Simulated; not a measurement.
Relax this structure to zero stress and force, keeping its symmetry:

```
CELL_PARAMETERS angstrom
-2.29044 3.01567 4.61316
2.29044 -3.01567 4.61316
2.29044 3.01567 -4.61316
ATOMIC_POSITIONS crystal
Sr 0.70082 0.20082 0.50000
Sr 0.29918 0.79918 0.50000
Cd 0.00000 0.00000 0.00000
Pt 0.72585 0.50000 0.22585
Pt 0.27415 0.50000 0.77415
```

Theory: DFT PBE+D3(BJ), scalar-relativistic, plane waves, PAW.

Plane waves to 420 eV, a k mesh through Γ of 10×10×10 on the computed 5-atom cell and Gaussian smearing (0.10 eV); no spin polarisation.

**Question.** What does it relax to?

**Answer.** The volume goes down by 1.13 Å³/atom to 24.36 Å³/atom, and the energy falls by 10.1 meV/atom. Final structure:
```
Sr Cd Pt
1.0
    -2.27068    2.97108    4.51442
     2.27068   -2.97108    4.51442
     2.27068    2.97108   -4.51442
Sr Cd Pt
2 1 2
Cartesian
  0.0000 2.9711 1.8148
  2.2707 0.0000 2.6996
  0.0000 0.0000 0.0000
  0.0000 1.3529 4.5144
  2.2707 1.6182 0.0000
```

Course of the relaxation (steps run on the plane waves of an earlier cell, and the basis is chosen afresh near the end, so energy and pressure can step there; trial steps that raised the energy were taken back; energies are free energies):

```json
{"step": "1", "E − E_final (meV/atom)": "10.1", "largest force component (eV/Å)": "0.007", "P (GPa)": "-2.76", "V (Å³/atom)": "25.49"}
{"step": "2", "E − E_final (meV/atom)": "2.6", "largest force component (eV/Å)": "0.088", "P (GPa)": "1.66", "V (Å³/atom)": "23.87"}
{"step": "3", "E − E_final (meV/atom)": "-0.1", "largest force component (eV/Å)": "0.024", "P (GPa)": "-0.12", "V (Å³/atom)": "24.42"}
{"step": "4", "E − E_final (meV/atom)": "-0.2", "largest force component (eV/Å)": "0.012", "P (GPa)": "-0.02", "V (Å³/atom)": "24.38"}
{"step": "5", "E − E_final (meV/atom)": "-0.2", "largest force component (eV/Å)": "0.010", "P (GPa)": "0.01", "V (Å³/atom)": "24.36"}
{"step": "6", "E − E_final (meV/atom)": "-0.2", "largest force component (eV/Å)": "0.001", "P (GPa)": "0.00", "V (Å³/atom)": "24.36"}
{"step": "7", "E − E_final (meV/atom)": "0.0", "largest force component (eV/Å)": "0.001", "P (GPa)": "0.01", "V (Å³/atom)": "24.36"}
```

Spin–orbit coupling is left out, which can shift energies with elements as heavy as these.

Time and hardware: the PBE+D3(BJ) cell relaxation behind this (5 atoms in its input) took 6.4 min of wall time on one thread (processor not recorded). The program was a development build.
